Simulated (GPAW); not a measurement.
# PtSe2 (Sudovikovite) (P-3m1) in GPAW: notebook

The runs below take PtSe2 (Sudovikovite) through relaxation of cell and atoms, with PW91, revPBE+D3(BJ).

Program: GPAW 26.7.0. These are calculated values, not measurements. Logs are shortened: lines on timing, memory, paths and dates and some standing lists are left out, and cuts for length are marked. The log counts tension as positive stress, the text compression.

### 1 The structure

Symmetry: P-3m1, No. 164, trigonal system. The conventional cell has a = 3.724 Å, b = 3.724 Å, c = 5.062 Å, α = 90.00°, β = 90.00°, γ = 120.00°. Around Pt (site symmetry -3m) lie 6 Se at 2.49 Å. Se (site symmetry 3m) has 3 Pt at 2.49 Å as nearest neighbours.

### 2 Relaxation of cell and atoms, PW91, target pressure 20 GPa, at which the enthalpy is minimised

run.py

```python
from ase.filters import FrechetCellFilter
from ase.io import read, write
from ase.optimize import BFGS
from ase.units import GPa
from gpaw import GPAW, PW, setup_paths

setup_paths.insert(0, '.')

atoms = read('POSCAR')

calc = GPAW(mode=PW(600),
            xc='GGA_X_PW91+GGA_C_PW91',
            kpts={'size': (6, 6, 4), 'gamma': True},
            occupations={'name': 'fermi-dirac', 'width': 0.05},
            nbands=26,
            convergence={'density': 1e-06, 'energy': 1e-06, 'eigenstates': 1e-10},
            maxiter=150,
            txt='gpaw.txt')
atoms.calc = calc
opt = BFGS(FrechetCellFilter(atoms, scalar_pressure=20 * GPa), trajectory='relax.traj', logfile='-')
done = opt.run(fmax=0.01, steps=40)
calc.write('gs.gpw')
write('result.traj', atoms)
print('Converged:', done)
print('Cell:', atoms.cell.cellpar().round(4))
print('Volume:', round(atoms.get_volume(), 4))
print(atoms.get_scaled_positions().round(5))
```

POSCAR

```
PtSe2
1.0
    3.7240000000      0.0000000000      0.0000000000
   -1.8620000000      3.2250786037      0.0000000000
    0.0000000000      0.0000000000      5.0620000000
Pt Se
1 2
Direct
    0.0000000000      0.0000000000      0.0000000000
    0.6666666667      0.3333333333      0.7500000000
    0.3333333333      0.6666666667      0.2500000000
```

Potentials or basis: PAW data sets generated in the run's folder for this functional, pw.

The run is started by

```console
> gpaw-setup -f GGA_X_PW91+GGA_C_PW91 Pt Se
> OMP_NUM_THREADS=1 python run.py
```

gpaw.txt:

```text
__  _  _
 | _ |_)|_||  |
 |__||  | ||/\| - 26.7.0

Input parameters:
  mode=PW(ecut=600.0),
  convergence={'density': 1e-06, 'energy': 1e-06, 'eigenstates': 1e-10},
  kpts=MonkhorstPack(size=(6, 6, 4), gamma=True),
  maxiter=150,
  nbands=26,
  occupations=Occupations(name='fermi-dirac', width=0.05),
  xc=XC(name='GGA_X_PW91+GGA_C_PW91')

Diagonalizing LCAO Hamiltonian
Converting LCAO to pw mode

            Se

        Se

       Pt

Atoms  # Å, Bohr magnetons
|   | symbol |         x |        y |        z |    initial magnetic moments |
|---|--------|-----------|----------|----------|-----------------------------|
| 0 |     Pt |  0.000000 | 0.000000 | 0.000000 | ( 0.0000,  0.0000,  0.0000) |
| 1 |     Se |  1.862000 | 1.075026 | 3.796500 | ( 0.0000,  0.0000,  0.0000) |
| 2 |     Se | -0.000000 | 2.150052 | 1.265500 | ( 0.0000,  0.0000,  0.0000) |

Unit cell  # Å
| periodic |         x |        y |        z |  lengths |     angles |
|----------|-----------|----------|----------|----------|------------|
|      yes |  3.724000 | 0.000000 | 0.000000 | 3.724000 |  90.000000 |
|      yes | -1.862000 | 3.225079 | 0.000000 | 3.724000 |  90.000000 |
|      yes |  0.000000 | 0.000000 | 5.062000 | 5.062000 | 120.000000 |

Number of symmetries: 12
Symmetry operations  # r_c * U_cc + t_c -> r_c
|    | kind |            matrix            |
|----|------|------------------------------|
|  0 |  σ   |  1, 1, 0,  0,-1, 0,  0, 0, 1 |
|  1 |  S6  |  1, 1, 0, -1, 0, 0,  0, 0,-1 |
|  2 |  E   |  1, 0, 0,  0, 1, 0,  0, 0, 1 |
|  3 |  C2  |  1, 0, 0, -1,-1, 0,  0, 0,-1 |
|  4 |  C2  |  0, 1, 0,  1, 0, 0,  0, 0,-1 |
|  5 |  C3  |  0, 1, 0, -1,-1, 0,  0, 0, 1 |
|  6 |  S6  |  0,-1, 0,  1, 1, 0,  0, 0,-1 |
|  7 |  σ   |  0,-1, 0, -1, 0, 0,  0, 0, 1 |
|  8 |  σ   | -1, 0, 0,  1, 1, 0,  0, 0, 1 |
|  9 |  i   | -1, 0, 0,  0,-1, 0,  0, 0,-1 |
| 10 |  C3  | -1,-1, 0,  1, 0, 0,  0, 0, 1 |
| 11 |  C2  | -1,-1, 0,  0, 1, 0,  0, 0,-1 |

BZ-sampling:
  Number of BZ points: 144
  Number of IBZ points: 24

  Monkhorst-Pack size: [6, 6, 4]
  Monkhorst-Pack shift: [0.08333333333333333, 0.08333333333333333, 0.125]

K-points  # in reciprocal-cell coordinates
|     |                                coordinates |     weight |
|-----|--------------------------------------------|------------|
|   0 | (  0.00000000,   0.00000000,   0.00000000) | 0.00694444 |
|   1 | (  0.00000000,   0.00000000,   0.25000000) | 0.01388889 |
|   2 | (  0.00000000,   0.00000000,   0.50000000) | 0.00694444 |
|   3 | (  0.16666667,   0.00000000,  -0.25000000) | 0.04166667 |
|   4 | (  0.16666667,   0.00000000,   0.00000000) | 0.04166667 |
|   5 | (  0.16666667,   0.00000000,   0.25000000) | 0.04166667 |
|   6 | (  0.16666667,   0.00000000,   0.50000000) | 0.04166667 |
|   7 | (  0.33333333,  -0.16666667,   0.00000000) | 0.04166667 |
|   8 | (  0.33333333,  -0.16666667,   0.25000000) | 0.08333333 |
|   9 | (  0.33333333,  -0.16666667,   0.50000000) | 0.04166667 |
| ... |                                            |            |
[... 171 lines left out ...]
Stress tensor  # eV/Ang^3
|         x |         y |         z |
|-----------|-----------|-----------|
| -0.050428 | -0.000000 |  0.000000 |
|  0.000000 | -0.050428 |  0.000000 |
|  0.000000 |  0.000000 | -0.038116 |

Forces  # eV/Ang
|        x |        y |        z |
|----------|----------|----------|
|  0.00000 |  0.00000 |  0.00000 |  # Pt   0
| -0.00000 |  0.00000 | -0.64103 |  # Se   1
| -0.00000 | -0.00000 |  0.64103 |  # Se   2

Interpolating wave functions to new cell

            Se

        Se

       Pt

Atoms  # Å, Bohr magnetons
|   | symbol |         x |        y |         z |    initial magnetic moments |
|---|--------|-----------|----------|-----------|-----------------------------|
| 0 |     Pt |  0.000000 | 0.000000 | -0.000000 | ( 0.0000,  0.0000,  0.0000) |
| 1 |     Se |  1.848679 | 1.067335 |  3.755782 | ( 0.0000,  0.0000,  0.0000) |
| 2 |     Se | -0.000000 | 2.134671 |  1.264036 | ( 0.0000,  0.0000,  0.0000) |

Unit cell  # Å
| periodic |         x |         y |         z |  lengths |     angles |
|----------|-----------|-----------|-----------|----------|------------|
|      yes |  3.697358 |  0.000000 | -0.000000 | 3.697358 |  90.000000 |
|      yes | -1.848679 |  3.202006 | -0.000000 | 3.697358 |  90.000000 |
|      yes | -0.000000 | -0.000000 |  5.019818 | 5.019818 | 120.000000 |

Number of symmetries: 12
Symmetry operations  # r_c * U_cc + t_c -> r_c
|    | kind |            matrix            |
|----|------|------------------------------|
|  0 |  σ   |  1, 1, 0,  0,-1, 0,  0, 0, 1 |
|  1 |  S6  |  1, 1, 0, -1, 0, 0,  0, 0,-1 |
|  2 |  E   |  1, 0, 0,  0, 1, 0,  0, 0, 1 |
|  3 |  C2  |  1, 0, 0, -1,-1, 0,  0, 0,-1 |
|  4 |  C2  |  0, 1, 0,  1, 0, 0,  0, 0,-1 |
|  5 |  C3  |  0, 1, 0, -1,-1, 0,  0, 0, 1 |
|  6 |  S6  |  0,-1, 0,  1, 1, 0,  0, 0,-1 |
|  7 |  σ   |  0,-1, 0, -1, 0, 0,  0, 0, 1 |
|  8 |  σ   | -1, 0, 0,  1, 1, 0,  0, 0, 1 |
|  9 |  i   | -1, 0, 0,  0,-1, 0,  0, 0,-1 |
| 10 |  C3  | -1,-1, 0,  1, 0, 0,  0, 0, 1 |
| 11 |  C2  | -1,-1, 0,  0, 1, 0,  0, 0,-1 |

BZ-sampling:
  Number of BZ points: 144
  Number of IBZ points: 24
[... 165 lines left out ...]
|        ... |               |           |
|          5 |         1.293 |     2.000 |
|          6 |         2.062 |     2.000 |
|          7 |         2.062 |     2.000 |
|          8 |         4.529 |     2.000 |
|          9 |         4.529 |     2.000 |
|         10 |         6.008 |     2.000 |
[... 8 lines left out ...]
|         19 |        16.014 |     0.000 |
|         20 |        20.660 |     0.000 |
|        ... |               |           |
|         25 |        21.406 |     0.000 |

No gap
No difference between direct/indirect transitions

Stress tensor  # eV/Ang^3
|         x |         y |         z |
|-----------|-----------|-----------|
| -0.070455 |  0.000000 |  0.000000 |
|  0.000000 | -0.070455 | -0.000000 |
|  0.000000 | -0.000000 | -0.050585 |

Forces  # eV/Ang
|        x |       y |        z |
|----------|---------|----------|
|  0.00000 | 0.00000 |  0.00000 |  # Pt   0
|  0.00000 | 0.00000 | -0.83052 |  # Se   1
| -0.00000 | 0.00000 |  0.83052 |  # Se   2

Interpolating wave functions to new cell

            Se

         Se

       Pt

Atoms  # Å, Bohr magnetons
|   | symbol |         x |         y |         z |    initial magnetic moments |
|---|--------|-----------|-----------|-----------|-----------------------------|
| 0 |     Pt |  0.000000 | -0.000000 | -0.000000 | ( 0.0000,  0.0000,  0.0000) |
| 1 |     Se |  1.788098 |  1.032359 |  3.525764 | ( 0.0000,  0.0000,  0.0000) |
| 2 |     Se | -0.000000 |  2.064718 |  1.276224 | ( 0.0000,  0.0000,  0.0000) |

Unit cell  # Å
| periodic |         x |         y |         z |  lengths |     angles |
|----------|-----------|-----------|-----------|----------|------------|
|      yes |  3.576196 | -0.000000 | -0.000000 | 3.576196 |  90.000000 |
|      yes | -1.788098 |  3.097076 |  0.000000 | 3.576196 |  90.000000 |
|      yes | -0.000000 |  0.000000 |  4.801988 | 4.801988 | 120.000000 |

Number of symmetries: 12
Symmetry operations  # r_c * U_cc + t_c -> r_c
|    | kind |            matrix            |
|----|------|------------------------------|
|  0 |  σ   |  1, 1, 0,  0,-1, 0,  0, 0, 1 |
|  1 |  S6  |  1, 1, 0, -1, 0, 0,  0, 0,-1 |
|  2 |  E   |  1, 0, 0,  0, 1, 0,  0, 0, 1 |
|  3 |  C2  |  1, 0, 0, -1,-1, 0,  0, 0,-1 |
|  4 |  C2  |  0, 1, 0,  1, 0, 0,  0, 0,-1 |
|  5 |  C3  |  0, 1, 0, -1,-1, 0,  0, 0, 1 |
|  6 |  S6  |  0,-1, 0,  1, 1, 0,  0, 0,-1 |
|  7 |  σ   |  0,-1, 0, -1, 0, 0,  0, 0, 1 |
|  8 |  σ   | -1, 0, 0,  1, 1, 0,  0, 0, 1 |
|  9 |  i   | -1, 0, 0,  0,-1, 0,  0, 0,-1 |
| 10 |  C3  | -1,-1, 0,  1, 0, 0,  0, 0, 1 |
| 11 |  C2  | -1,-1, 0,  0, 1, 0,  0, 0,-1 |

BZ-sampling:
  Number of BZ points: 144
  Number of IBZ points: 24
[... 190 lines left out ...]
Stress tensor  # eV/Ang^3
|         x |         y |         z |
|-----------|-----------|-----------|
| -0.179598 |  0.000000 |  0.000000 |
|  0.000000 | -0.179598 |  0.000000 |
|  0.000000 |  0.000000 | -0.122452 |

Forces  # eV/Ang
|        x |        y |        z |
|----------|----------|----------|
| -0.00000 |  0.00000 |  0.00000 |  # Pt   0
|  0.00000 |  0.00000 | -1.38940 |  # Se   1
|  0.00000 | -0.00000 |  1.38940 |  # Se   2

Interpolating wave functions to new cell

            Se

         Se

       Pt

Atoms  # Å, Bohr magnetons
|   | symbol |         x |         y |         z |    initial magnetic moments |
|---|--------|-----------|-----------|-----------|-----------------------------|
| 0 |     Pt | -0.000000 | -0.000000 | -0.000000 | ( 0.0000,  0.0000,  0.0000) |
| 1 |     Se |  1.788296 |  1.032473 |  3.484200 | ( 0.0000,  0.0000,  0.0000) |
| 2 |     Se | -0.000000 |  2.064946 |  1.292125 | ( 0.0000,  0.0000,  0.0000) |

Unit cell  # Å
| periodic |         x |         y |         z |  lengths |     angles |
|----------|-----------|-----------|-----------|----------|------------|
|      yes |  3.576591 | -0.000000 |  0.000000 | 3.576591 |  90.000000 |
|      yes | -1.788296 |  3.097419 | -0.000000 | 3.576591 |  90.000000 |
|      yes | -0.000000 |  0.000000 |  4.776326 | 4.776326 | 120.000000 |

Number of symmetries: 12
Symmetry operations  # r_c * U_cc + t_c -> r_c
|    | kind |            matrix            |
|----|------|------------------------------|
|  0 |  σ   |  1, 1, 0,  0,-1, 0,  0, 0, 1 |
|  1 |  S6  |  1, 1, 0, -1, 0, 0,  0, 0,-1 |
|  2 |  E   |  1, 0, 0,  0, 1, 0,  0, 0, 1 |
|  3 |  C2  |  1, 0, 0, -1,-1, 0,  0, 0,-1 |
|  4 |  C2  |  0, 1, 0,  1, 0, 0,  0, 0,-1 |
|  5 |  C3  |  0, 1, 0, -1,-1, 0,  0, 0, 1 |
|  6 |  S6  |  0,-1, 0,  1, 1, 0,  0, 0,-1 |
|  7 |  σ   |  0,-1, 0, -1, 0, 0,  0, 0, 1 |
|  8 |  σ   | -1, 0, 0,  1, 1, 0,  0, 0, 1 |
|  9 |  i   | -1, 0, 0,  0,-1, 0,  0, 0,-1 |
| 10 |  C3  | -1,-1, 0,  1, 0, 0,  0, 0, 1 |
| 11 |  C2  | -1,-1, 0,  0, 1, 0,  0, 0,-1 |

BZ-sampling:
  Number of BZ points: 144
  Number of IBZ points: 24
[... 1874 lines left out ...]
|          9 |         6.519 |     2.000 |
|         10 |         7.999 |     2.000 |
[... 8 lines left out ...]
|         19 |        17.899 |     0.000 |
|         20 |        22.381 |     0.000 |
|        ... |               |           |
|         25 |        24.626 |     0.000 |

No gap
No difference between direct/indirect transitions

Stress tensor  # eV/Ang^3
|         x |         y |         z |
|-----------|-----------|-----------|
| -0.124508 | -0.000000 |  0.000000 |
| -0.000000 | -0.124508 | -0.000000 |
|  0.000000 | -0.000000 | -0.125012 |

Forces  # eV/Ang
|        x |        y |        z |
|----------|----------|----------|
|  0.00000 | -0.00000 |  0.00000 |  # Pt   0
|  0.00000 |  0.00000 |  0.00031 |  # Se   1
| -0.00000 |  0.00000 | -0.00031 |  # Se   2

# Writing to gs.gpw (mode='')
```

It took 2.7 min on 1 thread of AMD EPYC 9R14 (Zen 4), shared host; peak memory 0.31 GiB.

What came out:

```
Free energy                                            : -14.0488 eV
Relaxed volume                                         : 17.31 Å³/atom
Relaxed cell                                           : a = 3.689 Å, b = 3.689 Å, c = 4.407 Å, α = 90.00°, β = 90.00°, γ = 120.00°
Space group after relaxing (to 0.05 Å)                 : P-3m1 (No. 164)
Energy change on relaxing (the enthalpy is what falls) : +167.0 meV/atom
Ionic steps                                            : 11
Pressure after relaxing                                : 20.0 GPa
Band gap on the k mesh                                 : none (metal or under the smearing width)
```

The path:
| step | energy change (eV) | largest force (eV/Å) | pressure (GPa) | volume (Å³) |
| --- | --- | --- | --- | --- |
| 1 | 0.0000 | 0.6410 | 7.42 | 60.80 |
| 2 | 0.0612 | 0.8305 | 10.23 | 59.43 |
| 3 | 0.5638 | 1.3894 | 25.72 | 53.19 |
| 4 | 0.5405 | 1.0497 | 24.71 | 52.91 |
| 5 | 0.5096 | 0.0792 | 20.66 | 52.38 |
| 6 | 0.4897 | 0.1820 | 19.66 | 52.49 |
| 7 | 0.4838 | 0.3248 | 18.30 | 52.40 |
| 8 | 0.5180 | 0.4003 | 18.17 | 51.98 |
| 9 | 0.5218 | 0.3201 | 18.66 | 51.87 |
| 10 | 0.5027 | 0.0401 | 19.75 | 51.93 |
| 11 | 0.5010 | 0.0003 | 19.98 | 51.94 |

Final structure:
```cif
data_structure
_symmetry_space_group_name_H-M 'P 1'
_symmetry_Int_Tables_number 1
_cell_length_a 3.6891
_cell_length_b 3.6891
_cell_length_c 4.4072
_cell_angle_alpha 90.000
_cell_angle_beta 90.000
_cell_angle_gamma 120.000
_cell_volume 51.94
loop_
_atom_site_label
_atom_site_type_symbol
_atom_site_fract_x
_atom_site_fract_y
_atom_site_fract_z
_atom_site_occupancy
Pt1 Pt 0.00000 0.00000 0.00000 1
Se1 Se 0.66667 0.33333 0.71472 1
Se2 Se 0.33333 0.66667 0.28528 1
```

Caveat: the real-space grid changes only in steps as the cell moves.

(Continued in part 2 of 2.)
